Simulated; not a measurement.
**Bands of LuGeAu**

```xyz
6
Lattice="4.3775 0.0000 0.0000 -2.1888 3.7910 0.0000 0.0000 0.0000 7.1138" Properties=species:S:1:pos:R:3 pbc="T T T"
Lu    0.0000    0.0000    7.0718
Lu    0.0000    0.0000    3.5149
Ge    0.0000    2.5274    2.0530
Ge    2.1888    1.2637    5.6099
Au    0.0000    2.5274    4.9797
Au    2.1888    1.2637    1.4228
```

Atom numbers follow the list: Lu1, Lu2, Ge3, Ge4, Au5, Au6.

The conventional cell has a = 4.378 Å, b = 4.378 Å, c = 7.114 Å, α = 90.00°, β = 90.00°, γ = 120.00°. Lu (atom 1) has 6 Ge at 2.92 to 3.28 Å and 6 Au at 2.92 to 3.28 Å as nearest neighbours. Around Ge (atom 3) lie 4 Au at 2.60 to 2.93 Å and 3 Lu at 2.92 Å. Around Au (atom 5) lie 4 Ge at 2.60 to 2.93 Å and 3 Lu at 2.92 Å.

The cell is COD entry 1510166, as deposited and not checked against the literature; nothing was relaxed.

No spin–orbit coupling, which matters for the heavy atoms here.

Method: DFT, PBE, all-electron LAPW, scalar-relativistic.

The runs use a Γ-centred 9×9×5 k mesh, Fermi–Dirac smearing of 0.05 eV, basis error target 0.5 meV/atom, no spin polarisation.

Points in fractions of the reciprocal vectors of this cell: Γ (0, 0, 0), M (0.5, 0, 0), K (0.333, 0.333, 0), A (0, 0, 0.5), L (0.5, 0, 0.5), H (0.333, 0.333, 0.5). The path joins them by straight lines in the order Γ–M–K–Γ–A–L–H–A–L; legs that retrace an earlier one aren't tabulated. Energies are in eV from the Fermi level.

Metal or insulator at this level of theory?

No gap opens: metallic or semimetallic.

Tabulate bands 102 to 109, counted from the lowest band of the run, along the path.


```
k (1/Å)  point  band 102  band 103  band 104  band 105  band 106  band 107  band 108  band 109
   0.00      Γ     -1.64     -1.64     -0.45      0.44      0.56      0.88      0.88      0.98
   0.21            -2.44     -1.69     -0.95     -0.32     -0.16      0.42      1.00      1.39
   0.41            -3.54     -2.38     -1.80     -1.30     -1.04      0.18      0.99      1.86
   0.62            -3.89     -3.36     -2.18     -1.92     -1.65      0.02      0.79      1.91
   0.83      M     -4.48     -2.95     -2.52     -2.07     -1.98     -0.01      0.61      1.90
   0.95            -4.52     -3.11     -2.50     -2.17     -2.02      0.25      0.68      1.89
   1.07            -4.59     -3.61     -2.43     -2.33     -1.95      0.66      0.85      1.81
   1.19            -4.62     -4.20     -2.33     -2.31     -1.99      0.96      1.08      1.57
   1.31      K     -4.63     -4.57     -2.25     -2.18     -2.18      1.12      1.29      1.29
   1.55            -4.48     -3.79     -2.94     -2.00     -1.63      0.65      1.29      1.57
   1.79            -3.45     -3.01     -2.64     -1.39     -0.88      0.29      1.20      1.58
   2.02            -2.57     -1.83     -1.13     -0.39     -0.30      0.37      1.03      1.24
   2.26      Γ     -1.64     -1.64     -0.45      0.44      0.56      0.88      0.88      0.98
   2.37            -1.56     -1.56     -0.47      0.18      0.43      0.69      0.69      1.02
   2.48            -1.35     -1.35     -0.83     -0.07      0.29      0.29      0.40      1.12
   2.60            -1.57     -1.02     -1.02     -0.16     -0.16      0.05      0.34      1.30
   2.71      A     -2.40     -0.61     -0.61     -0.61     -0.61      0.21      0.21      1.54
   2.91            -2.53     -1.44     -1.44     -0.89     -0.89      0.73      0.73      1.49
   3.12            -3.46     -1.77     -1.77     -1.49     -1.49      0.56      0.56      1.87
   3.33            -4.58     -2.04     -2.04     -1.73     -1.73      0.50      0.50      1.80
   3.53      L     -5.04     -2.28     -2.28     -1.71     -1.71      0.70      0.70      1.52
   3.65            -5.04     -2.51     -2.51     -1.66     -1.66      0.71      0.71      1.74
   3.77            -4.94     -2.98     -2.98     -1.60     -1.60      0.72      0.72      2.15
   3.89            -4.76     -3.41     -3.41     -1.56     -1.56      0.74      0.74      2.15
   4.01      H     -4.65     -3.60     -3.60     -1.55     -1.55      0.75      0.75      2.07
   4.25            -4.75     -3.05     -3.05     -1.57     -1.57      0.71      0.71      2.11
   4.49            -3.75     -2.17     -2.17     -1.53     -1.53      0.94      0.94      1.49
   4.73            -2.61     -1.56     -1.56     -0.99     -0.99      0.90      0.90      1.35
   4.97      A     -2.40     -0.61     -0.61     -0.61     -0.61      0.21      0.21      1.54
```

Timing: the run behind this (6 atoms in its input) took 6.4 min of wall time on 2 threads (processor not recorded). The program was a development build.
